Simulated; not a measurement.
# GaN: a point defect seen from the nuclei (C on an N site), part 3 of 3

Wanted: the field gradients around C on an N site in GaN, cell charge -1, before and after the neighbours move. The cell is a supercell built from a structure deposited in the COD (the entry's cell lengths or inner coordinates differ somewhat from later room-temperature determinations). Planned: a single point, then a relaxation, then a check of xc_grid with xc.

DFT, PBE, plane-wave PAW, default files, scalar-relativistic, as far as a step names no other. The steps go on from the part before.

### Step 4. Trying other settings (basis.xc_grid = 1, hamiltonian.xc = revpbe)

The COD entry's cell or inner coordinates are ideal or old and differ from later refinements, so a difference from it is no clean test against experiment.

input.yaml

```yaml
crystal:
  lattice:
    - [6.36, 0.0, 0.0]
    - [-4.77, 8.261882352, 0.0]
    - [0.0, 0.0, 10.332]
  atoms:
    - { symbol: Ga, position: [0.1666666666, 0.2222222222, 0.0] }
    - { symbol: Ga, position: [0.1666666666, 0.2222222222, 0.5] }
    - { symbol: Ga, position: [0.1666666666, 0.5555555556, 0.0] }
    - { symbol: Ga, position: [0.1666666666, 0.5555555556, 0.5] }
    - { symbol: Ga, position: [0.1666666666, 0.8888888889, 0.0] }
    - { symbol: Ga, position: [0.1666666666, 0.8888888889, 0.5] }
    - { symbol: Ga, position: [0.6666666666, 0.2222222222, 0.0] }
    - { symbol: Ga, position: [0.6666666666, 0.2222222222, 0.5] }
    - { symbol: Ga, position: [0.6666666666, 0.5555555556, 0.0] }
    - { symbol: Ga, position: [0.6666666666, 0.5555555556, 0.5] }
    - { symbol: Ga, position: [0.6666666666, 0.8888888889, 0.0] }
    - { symbol: Ga, position: [0.6666666666, 0.8888888889, 0.5] }
    - { symbol: Ga, position: [0.3333333334, 0.1111111111, 0.25] }
    - { symbol: Ga, position: [0.3333333334, 0.1111111111, 0.75] }
    - { symbol: Ga, position: [0.3333333334, 0.4444444444, 0.25] }
    - { symbol: Ga, position: [0.3333333334, 0.4444444444, 0.75] }
    - { symbol: Ga, position: [0.3333333334, 0.7777777778, 0.25] }
    - { symbol: Ga, position: [0.3333333334, 0.7777777778, 0.75] }
    - { symbol: Ga, position: [0.8333333334, 0.1111111111, 0.25] }
    - { symbol: Ga, position: [0.8333333334, 0.1111111111, 0.75] }
    - { symbol: Ga, position: [0.8333333334, 0.4444444444, 0.25] }
    - { symbol: Ga, position: [0.8333333334, 0.4444444444, 0.75] }
    - { symbol: Ga, position: [0.8333333334, 0.7777777778, 0.25] }
    - { symbol: Ga, position: [0.8333333334, 0.7777777778, 0.75] }
    - { symbol: C, position: [0.1666666666, 0.2222222222, 0.1875] }
    - { symbol: "N", position: [0.1666666666, 0.2222222222, 0.6875] }
    - { symbol: "N", position: [0.1666666666, 0.5555555556, 0.1875] }
    - { symbol: "N", position: [0.1666666666, 0.5555555556, 0.6875] }
    - { symbol: "N", position: [0.1666666666, 0.8888888889, 0.1875] }
    - { symbol: "N", position: [0.1666666666, 0.8888888889, 0.6875] }
    - { symbol: "N", position: [0.6666666666, 0.2222222222, 0.1875] }
    - { symbol: "N", position: [0.6666666666, 0.2222222222, 0.6875] }
    - { symbol: "N", position: [0.6666666666, 0.5555555556, 0.1875] }
    - { symbol: "N", position: [0.6666666666, 0.5555555556, 0.6875] }
    - { symbol: "N", position: [0.6666666666, 0.8888888889, 0.1875] }
    - { symbol: "N", position: [0.6666666666, 0.8888888889, 0.6875] }
    - { symbol: "N", position: [0.3333333334, 0.1111111111, 0.4375] }
    - { symbol: "N", position: [0.3333333334, 0.1111111111, 0.9375] }
    - { symbol: "N", position: [0.3333333334, 0.4444444444, 0.4375] }
    - { symbol: "N", position: [0.3333333334, 0.4444444444, 0.9375] }
    - { symbol: "N", position: [0.3333333334, 0.7777777778, 0.4375] }
    - { symbol: "N", position: [0.3333333334, 0.7777777778, 0.9375] }
    - { symbol: "N", position: [0.8333333334, 0.1111111111, 0.4375] }
    - { symbol: "N", position: [0.8333333334, 0.1111111111, 0.9375] }
    - { symbol: "N", position: [0.8333333334, 0.4444444444, 0.4375] }
    - { symbol: "N", position: [0.8333333334, 0.4444444444, 0.9375] }
    - { symbol: "N", position: [0.8333333334, 0.7777777778, 0.4375] }
    - { symbol: "N", position: [0.8333333334, 0.7777777778, 0.9375] }
total_charge: -1
kpoints:
  mp_grid: { grid: [4, 3, 2] }
scf:
  occupations: { method: fermi_dirac, width: 0.01 }
hamiltonian:
  xc: revpbe
  pseudopotentials: { kind: paw }
output:
  forces: true
  stress: true
  populations: true
  efg:
    quadrupole_moments_barn: { Ga: 0.107, "N": 0.02044 }
    contact_densities: true
basis:
  xc_grid: 1
```

On the command line:

```
dft run input.yaml --threads 4 --pin off --max-ram 8192MiB --backend cpu --events-out ev --progress --plain --runs-dir out
```

Log:

```text
Warning: RAYON_NUM_THREADS=4 ignored (pool sized by the plan → 4); use --threads N
Engine: dft, x86_64-unknown-linux-gnu
Pseudopotentials: kind: paw
Pseudopotential: Ga, paw, valence charge 13, recommended cutoff 420 eV (normal), Ga.paw
Pseudopotential: C, paw, valence charge 4, recommended cutoff 420 eV (normal), C.paw
Pseudopotential: N, paw, valence charge 5, recommended cutoff 420 eV (normal), N.paw
Functional definition: revPBE
  parameter kappa = 1.245
  parameter beta = 0.06672455060314922
  exchange = pbe_x(kappa = kappa, mu = beta*pi^2/3)
  correlation = pbe_c(beta = beta)
Crystal: 48 atoms, lattice volume = 542.901 Å³
Basis set: ecut = 420 eV, 10583 PW (Γ)
Bands: 264, of which v1, the nominal top of the filled ones, is band 216 counted from 1 (215 counted from 0)
Symmetry: 1 space group operations
Space group: P1 (ITA 1), of the structure as read, at distance tolerance 8.2e-5 Å
k-points: 14 of 24 (time reversal used)
Non-local potential: Ga, projectors of the file, l = 0: 2, l = 1: 2, l = 2: 3, l = 3: 1
Non-local potential: C, projectors of the file, l = 0: 2, l = 1: 2, l = 2: 1
Non-local potential: N, projectors of the file, l = 0: 2, l = 1: 2, l = 2: 1
PAW form: soft (Blöchl's): semilocal exchange-correlation on the pseudo side does not see the compensation charge
PAW frozen core: Ga, regenerated for the run's functional, and the local potential with it (the file was generated under x = pbe(κ = 0.804, μ = 0.2195149727645171), c = pbe(β = 0.06672455060314922))
PAW frozen core: C, regenerated for the run's functional, and the local potential with it (the file was generated under x = pbe(κ = 0.804, μ = 0.2195149727645171), c = pbe(β = 0.06672455060314922))
PAW frozen core: N, regenerated for the run's functional, and the local potential with it (the file was generated under x = pbe(κ = 0.804, μ = 0.2195149727645171), c = pbe(β = 0.06672455060314922))
PAW one-centre angular grid: Ga, 590 points (default); XC on 64 Gauss nodes
PAW one-centre angular grid: C, 110 points (default); XC on 64 Gauss nodes
PAW one-centre angular grid: N, 110 points (default); XC on 64 Gauss nodes
Initial density: superposition of atomic densities (neutral atoms scaled as one to the charged cell's electrons: chi_scale 0, normalization atom), corrected by the library's trained network
Initial wavefunctions: pseudopotential atomic-orbital guess
Functional: x = revpbe(κ = 1.245, μ = 0.2195149727645171), c = pbe(β = 0.06672455060314922)
SCF iter   1: F=—  HF=-100002.767131 eV  |F-HF|=—  |Δ(HF+E_count)|=         —  Δρ=8.96e-3  dr2=3.17e-1  ethr=1.77e-3  ⟨swp⟩=6.0  Hψ=13566  notcnv=0  defer=2
preconditioner: auto → Resta (q_TF=auto, 2.626 Å⁻¹)  ε∞=5.0  [insulator: Δε(μ)=1.243 eV  Ē_g=16.508 eV  σ=0.010 eV  W_gap=1.00  n_scr=166 (ndim 8)  ℏωp=33.1 eV  f_vac=0.008  D(μ)=0.00/eV (n_scr^D=0)  ε∞_Penn≈5.0]
SCF iter   2: F=—  HF=-100002.664019 eV  |F-HF|=—  |Δ(HF+E_count)|=   1.03e-1  Δρ=3.54e-3  dr2=5.82e-2  ethr=7.34e-5  ⟨swp⟩=3.0  Hψ=7163  notcnv=0  defer=583
SCF iter   3: F=—  HF=-100002.640197 eV  |F-HF|=—  |Δ(HF+E_count)|=   2.38e-2  Δρ=1.24e-3  dr2=1.05e-2  ethr=1.35e-5  ⟨swp⟩=2.0  Hψ=6176  notcnv=0  defer=583
SCF iter   4: F=—  HF=-100002.637585 eV  |F-HF|=—  |Δ(HF+E_count)|=   2.61e-3  Δρ=6.09e-4  dr2=1.12e-3  ethr=2.42e-6  ⟨swp⟩=2.1  Hψ=6173  notcnv=0  defer=583
SCF iter   5: F=—  HF=-100002.638547 eV  |F-HF|=—  |Δ(HF+E_count)|=   9.61e-4  Δρ=1.78e-4  dr2=1.84e-4  ethr=2.59e-7  ⟨swp⟩=2.0  Hψ=6133  notcnv=0  defer=583
SCF iter   6: F=—  HF=-100002.638530 eV  |F-HF|=—  |Δ(HF+E_count)|=   1.67e-5  Δρ=4.64e-5  dr2=1.43e-5  ethr=4.25e-8  ⟨swp⟩=2.0  Hψ=5837  notcnv=0  defer=583
SCF iter   7: F=—  HF=-100002.638556 eV  |F-HF|=—  |Δ(HF+E_count)|=   2.58e-5  Δρ=3.31e-5  dr2=6.43e-6  ethr=3.32e-9  ⟨swp⟩=2.0  Hψ=6263  notcnv=0  defer=583
SCF iter   8: F=—  HF=-100002.638556 eV  |F-HF|=—  |Δ(HF+E_count)|=   1.88e-7  Δρ=6.65e-6  dr2=2.06e-7  ethr=1.49e-9  ⟨swp⟩=2.0  Hψ=6111  notcnv=0  defer=583
SCF iter   9: F=-100002.638556 eV  HF=-100002.638556 eV  |F-HF|=8.61e-9  |Δ(HF+E_count)|=   2.41e-7  Δρ=2.93e-6  dr2=4.77e-8  ethr=2.31e-11  ⟨swp⟩=10.2  Hψ=17226  notcnv=0
SCF 1 converged in 9 iterations: F = -100002.638556 eV  dr2 = 4.77e-8
SCF converged after 9 iterations
Free energy (F): -100002.638556 eV
Harris-Foulkes:  -100002.638556 eV  (|F-HF|=8.61e-9)
Internal energy: -100002.638556 eV  (E = F + TS)
E sigma→0 (E₀):  -100002.638556 eV
Fermi energy:    11.457612 eV
--- Per-component energies (eV) ---
[... 16 lines left out ...]
--- Forces (eV/Å), atoms counted from 1 ---
  atom   1  Ga     0.00247628    -0.03402617     0.98195020
  atom   2  Ga     0.00321427    -0.03750273    -0.68200379
  atom   3  Ga     0.13988377    -0.15668678     0.15611851
  atom   4  Ga     0.13844741    -0.08371988    -0.29555021
  atom   5  Ga    -0.03126260     0.25431075     0.15596857
  atom   6  Ga     0.03014097     0.21928264    -0.29460546
[... 42 lines left out ...]
  max |Σ_I F_I| component: 2.48e-3 eV/Å
--- Stress (GPa, compression-positive) ---
        9.733214      -0.003745      -0.000706
       -0.003745       9.672866       0.006911
       -0.000706       0.006911      11.949420
  P = ⅓ Tr σ = 10.4518 GPa (104.518 kbar)
--- PAW observables at the nuclei: V_zz in 10²¹ V/m², potentials from the cell's mean, atoms counted from 1 ---
  atom   1  Ga V_zz =    -7.929917   η = 0.0145   by run symmetry: allowed   C_q = -20.5167 MHz
            electrostatic potential = -4135.507557 V   contact ρ = 187486.566647 e/Å³
  atom   2  Ga V_zz =    +0.262757   η = 0.3107   by run symmetry: allowed   C_q = +0.6798 MHz
            electrostatic potential = -4134.849186 V   contact ρ = 187482.493932 e/Å³
  atom   3  Ga V_zz =    -0.754458   η = 0.5163   by run symmetry: allowed   C_q = -1.9520 MHz
            electrostatic potential = -4134.812552 V   contact ρ = 187482.568315 e/Å³
  atom   4  Ga V_zz =    -0.499385   η = 0.1873   by run symmetry: allowed   C_q = -1.2920 MHz
            electrostatic potential = -4134.738685 V   contact ρ = 187482.760061 e/Å³
  atom   5  Ga V_zz =    -0.809809   η = 0.5794   by run symmetry: allowed   C_q = -2.0952 MHz
            electrostatic potential = -4134.811393 V   contact ρ = 187482.549132 e/Å³
  atom   6  Ga V_zz =    -0.578695   η = 0.1783   by run symmetry: allowed   C_q = -1.4972 MHz
            electrostatic potential = -4134.737350 V   contact ρ = 187482.737774 e/Å³
  atom   7  Ga V_zz =    -1.042676   η = 0.5017   by run symmetry: allowed   C_q = -2.6977 MHz
            electrostatic potential = -4134.922307 V   contact ρ = 187482.480235 e/Å³
  atom   8  Ga V_zz =    -0.412539   η = 0.9666   by run symmetry: allowed   C_q = -1.0673 MHz
            electrostatic potential = -4134.822068 V   contact ρ = 187482.742785 e/Å³
  atom   9  Ga V_zz =    -0.721632   η = 0.5688   by run symmetry: allowed   C_q = -1.8670 MHz
            electrostatic potential = -4134.803542 V   contact ρ = 187482.559310 e/Å³
  atom  10  Ga V_zz =    -0.501957   η = 0.2057   by run symmetry: allowed   C_q = -1.2987 MHz
            electrostatic potential = -4134.737016 V   contact ρ = 187482.760789 e/Å³
  atom  11  Ga V_zz =    -0.788426   η = 0.6319   by run symmetry: allowed   C_q = -2.0399 MHz
            electrostatic potential = -4134.801593 V   contact ρ = 187482.528503 e/Å³
  atom  12  Ga V_zz =    -0.587334   η = 0.2177   by run symmetry: allowed   C_q = -1.5196 MHz
            electrostatic potential = -4134.735363 V   contact ρ = 187482.723261 e/Å³
  atom  13  Ga V_zz =    -7.276401   η = 0.1470   by run symmetry: allowed   C_q = -18.8259 MHz
            electrostatic potential = -4135.654718 V   contact ρ = 187486.543469 e/Å³
  atom  14  Ga V_zz =    -1.215229   η = 0.1416   by run symmetry: allowed   C_q = -3.1441 MHz
            electrostatic potential = -4134.728357 V   contact ρ = 187482.847068 e/Å³
  atom  15  Ga V_zz =    -7.459847   η = 0.0313   by run symmetry: allowed   C_q = -19.3005 MHz
            electrostatic potential = -4135.564986 V   contact ρ = 187486.568060 e/Å³
  atom  16  Ga V_zz =    -1.168564   η = 0.1518   by run symmetry: allowed   C_q = -3.0234 MHz
            electrostatic potential = -4134.702977 V   contact ρ = 187482.842685 e/Å³
  atom  17  Ga V_zz =    +0.730264   η = 0.6143   by run symmetry: allowed   C_q = +1.8894 MHz
            electrostatic potential = -4134.986177 V   contact ρ = 187483.233582 e/Å³
  atom  18  Ga V_zz =    -0.488517   η = 0.1058   by run symmetry: allowed   C_q = -1.2639 MHz
            electrostatic potential = -4134.625287 V   contact ρ = 187482.672147 e/Å³
  atom  19  Ga V_zz =    -7.294764   η = 0.1563   by run symmetry: allowed   C_q = -18.8734 MHz
            electrostatic potential = -4135.643380 V   contact ρ = 187486.538627 e/Å³
  atom  20  Ga V_zz =    -1.205468   η = 0.1399   by run symmetry: allowed   C_q = -3.1188 MHz
            electrostatic potential = -4134.727638 V   contact ρ = 187482.845839 e/Å³
  atom  21  Ga V_zz =    -0.605302   η = 0.8927   by run symmetry: allowed   C_q = -1.5661 MHz
            electrostatic potential = -4134.974746 V   contact ρ = 187482.578760 e/Å³
  atom  22  Ga V_zz =    -0.505336   η = 0.4070   by run symmetry: allowed   C_q = -1.3074 MHz
            electrostatic potential = -4134.646556 V   contact ρ = 187482.702084 e/Å³
  atom  23  Ga V_zz =    +0.583238   η = 0.5602   by run symmetry: allowed   C_q = +1.5090 MHz
            electrostatic potential = -4134.935768 V   contact ρ = 187482.854323 e/Å³
  atom  24  Ga V_zz =    -0.459140   η = 0.1267   by run symmetry: allowed   C_q = -1.1879 MHz
            electrostatic potential = -4134.624101 V   contact ρ = 187482.692352 e/Å³
  atom  25  C  V_zz =    -0.233761   η = 0.8164   by run symmetry: allowed
            electrostatic potential = -420.866893 V   contact ρ = 869.040135 e/Å³
  atom  26  N  V_zz =    -0.142394   η = 0.3922   by run symmetry: allowed   C_q = -0.0704 MHz
            electrostatic potential = -518.033167 V   contact ρ = 1416.297756 e/Å³
  atom  27  N  V_zz =    -0.926158   η = 0.5646   by run symmetry: allowed   C_q = -0.4577 MHz
            electrostatic potential = -518.426002 V   contact ρ = 1416.362046 e/Å³
  atom  28  N  V_zz =    +0.092896   η = 0.8879   by run symmetry: allowed   C_q = +0.0459 MHz
            electrostatic potential = -517.992624 V   contact ρ = 1416.304465 e/Å³
  atom  29  N  V_zz =    -0.957893   η = 0.5138   by run symmetry: allowed   C_q = -0.4734 MHz
            electrostatic potential = -518.425231 V   contact ρ = 1416.355995 e/Å³
  atom  30  N  V_zz =    +0.120499   η = 0.6630   by run symmetry: allowed   C_q = +0.0596 MHz
            electrostatic potential = -517.991752 V   contact ρ = 1416.303198 e/Å³
  atom  31  N  V_zz =    -1.707216   η = 0.1635   by run symmetry: allowed   C_q = -0.8438 MHz
            electrostatic potential = -518.652720 V   contact ρ = 1416.323187 e/Å³
  atom  32  N  V_zz =    -0.177603   η = 0.6465   by run symmetry: allowed   C_q = -0.0878 MHz
            electrostatic potential = -518.053476 V   contact ρ = 1416.314351 e/Å³
  atom  33  N  V_zz =    -0.852822   η = 0.5532   by run symmetry: allowed   C_q = -0.4215 MHz
            electrostatic potential = -518.389289 V   contact ρ = 1416.356492 e/Å³
  atom  34  N  V_zz =    +0.089170   η = 0.9079   by run symmetry: allowed   C_q = +0.0441 MHz
            electrostatic potential = -517.993432 V   contact ρ = 1416.303918 e/Å³
  atom  35  N  V_zz =    -0.890722   η = 0.4818   by run symmetry: allowed   C_q = -0.4402 MHz
            electrostatic potential = -518.386797 V   contact ρ = 1416.345104 e/Å³
  atom  36  N  V_zz =    +0.124443   η = 0.6781   by run symmetry: allowed   C_q = +0.0615 MHz
            electrostatic potential = -517.992679 V   contact ρ = 1416.301343 e/Å³
  atom  37  N  V_zz =    -0.753558   η = 0.2718   by run symmetry: allowed   C_q = -0.3724 MHz
            electrostatic potential = -518.320853 V   contact ρ = 1416.378487 e/Å³
  atom  38  N  V_zz =    -0.744409   η = 0.2335   by run symmetry: allowed   C_q = -0.3679 MHz
            electrostatic potential = -518.323170 V   contact ρ = 1416.363072 e/Å³
  atom  39  N  V_zz =    -0.722685   η = 0.1898   by run symmetry: allowed   C_q = -0.3572 MHz
            electrostatic potential = -518.280082 V   contact ρ = 1416.378127 e/Å³
  atom  40  N  V_zz =    -0.756524   η = 0.1665   by run symmetry: allowed   C_q = -0.3739 MHz
            electrostatic potential = -518.281224 V   contact ρ = 1416.360547 e/Å³
  atom  41  N  V_zz =    +0.077422   η = 0.5017   by run symmetry: allowed   C_q = +0.0383 MHz
            electrostatic potential = -518.076065 V   contact ρ = 1416.293285 e/Å³
  atom  42  N  V_zz =    +0.158090   η = 0.7352   by run symmetry: allowed   C_q = +0.0781 MHz
            electrostatic potential = -518.077348 V   contact ρ = 1416.301667 e/Å³
  atom  43  N  V_zz =    -0.755066   η = 0.2858   by run symmetry: allowed   C_q = -0.3732 MHz
            electrostatic potential = -518.316921 V   contact ρ = 1416.377495 e/Å³
  atom  44  N  V_zz =    -0.750756   η = 0.2505   by run symmetry: allowed   C_q = -0.3711 MHz
            electrostatic potential = -518.319015 V   contact ρ = 1416.361926 e/Å³
  atom  45  N  V_zz =    -0.050575   η = 0.2284   by run symmetry: allowed   C_q = -0.0250 MHz
            electrostatic potential = -518.097781 V   contact ρ = 1416.279693 e/Å³
  atom  46  N  V_zz =    +0.157091   η = 0.2540   by run symmetry: allowed   C_q = +0.0776 MHz
            electrostatic potential = -518.097641 V   contact ρ = 1416.280039 e/Å³
  atom  47  N  V_zz =    +0.071925   η = 0.4961   by run symmetry: allowed   C_q = +0.0355 MHz
            electrostatic potential = -518.066715 V   contact ρ = 1416.285978 e/Å³
  atom  48  N  V_zz =    +0.153222   η = 0.8259   by run symmetry: allowed   C_q = +0.0757 MHz
            electrostatic potential = -518.066912 V   contact ρ = 1416.289286 e/Å³
--- Band table (eV; the first three rows and the last of 14) ---
[... 4 lines left out ...]
--- Löwdin populations: 48 sites ---
  site symbol       q [e]
[... 48 lines left out ...]
  spilling = 0.002107 (of n_electrons = 432.000000)
```

Wall time 33 s (4 threads of AMD EPYC 9R45 (Zen 5), shared host); peak memory 3.6 GiB.

At the end: gap on the mesh 1.11 eV, largest force 1.161 eV/Å, pressure 10.5 GPa.

Against step 2 (V_zz in 10²¹ V/m²; 9 of 48 rows, with the four largest changes of size):

```
site  atoms  V_zz, PBE  V_zz, new settings  η, PBE  η, new settings
   C     25      -0.23               -0.23    0.80             0.82
 Ga1      1      -7.96               -7.93    0.01             0.01
Ga15     15      -7.48               -7.46    0.03             0.03
Ga19     19      -7.32               -7.29    0.16             0.16
Ga13     13      -7.30               -7.28    0.15             0.15
 N39     39      -0.73               -0.72    0.19             0.19
 N40     40      -0.76               -0.76    0.16             0.17
 N43     43      -0.77               -0.76    0.28             0.29
 N44     44      -0.76               -0.75    0.25             0.25
```

The sizes of the gradients above 0.15 moved by 0.8 % in the median, 4 % at the site that moves most (small gradients counted from 0.15; N32, -0.19 to -0.18).

### Step 5. Spectra that follow from step 3

¹⁴N (I = 1, Q = 20.44 mb) in zero field: pure quadrupole lines, for atoms at rest. Strengths are squared matrix elements for a powder, against the strongest line of the same site.

```
site  count  line (MHz)  strength
 N31      1       0.098      1.00
 N31      1       0.451      1.00
 N31      1       0.549      1.00
 N27      1       0.097      1.00
 N27      1       0.240      1.00
 N27      1       0.337      1.00
 N37      1       0.043      1.00
 N37      1       0.237      1.00
 N37      1       0.280      1.00
 N36      1       0.026      1.00
 N36      1       0.050      1.00
 N36      1       0.076      1.00
```

### Step 6. Summary of results

The summary covers parts 1 to 3.

| quantity | value |
| --- | --- |
| state (step 3) | gap on the mesh 1.48 eV, largest force 0.008 eV/Å, pressure 7.4 GPa |
| V_zz by site, step 3 (10²¹ V/m²) | C -0.27, Ga13 -8.87, Ga19 -8.88, Ga15 -8.99, Ga1 -8.72, N31 -1.35, Ga2 1.85, N27 -0.78, … |
| largest C_Q in size, step 3 | 23.3 MHz, ⁷¹Ga at Ga15 |
| step 3 (ions relaxed) against step 2 | 21 % in the median, over a factor of two at the site that moves most (small gradients counted from 0.15; Ga2, 0.25 to 1.85), with a change of sign at Ga21, N46, Ga8 and others |
| step 4 (basis.xc_grid = 1, hamiltonian.xc = revpbe) against step 2, before relaxation | 0.8 % in the median, 4 % at the site that moves most (small gradients counted from 0.15; N32, -0.19 to -0.18) |

**Reading.** Site Ga15 (1 C at 1.92 Å, 3 N at 1.96–1.98 Å; also 1 N at 3.24 Å) carries the largest gradient. The runs allow no spin. Moves of at most 0.04 Å on relaxation changed gradients by over a factor of two in size at the worst site (21 % in the median) (gradients over 0.15 counted), so small moves matter. The highest ¹⁴N quadrupole line lies at 0.549 MHz, for nuclei at rest; thermal motion mostly lowers such lines a little. The defect repeats with the cell of 48 atoms, so it feels its images: sites between two images don't show the values beside a lone defect, and zeros or small values of η there can come from the images' arrangement. Ga and N carry a gradient in the pure host already, so the values there aren't the defect's effect alone. A uniform background compensates the cell's charge. The cell keeps the host's lattice, where the PBE pressure is 7 GPa (in a charged cell this depends on the convention for the mean potential).

These are semilocal Kohn-Sham gaps, which aren't the measured quantity. Such gaps usually fall short of the measured ones.
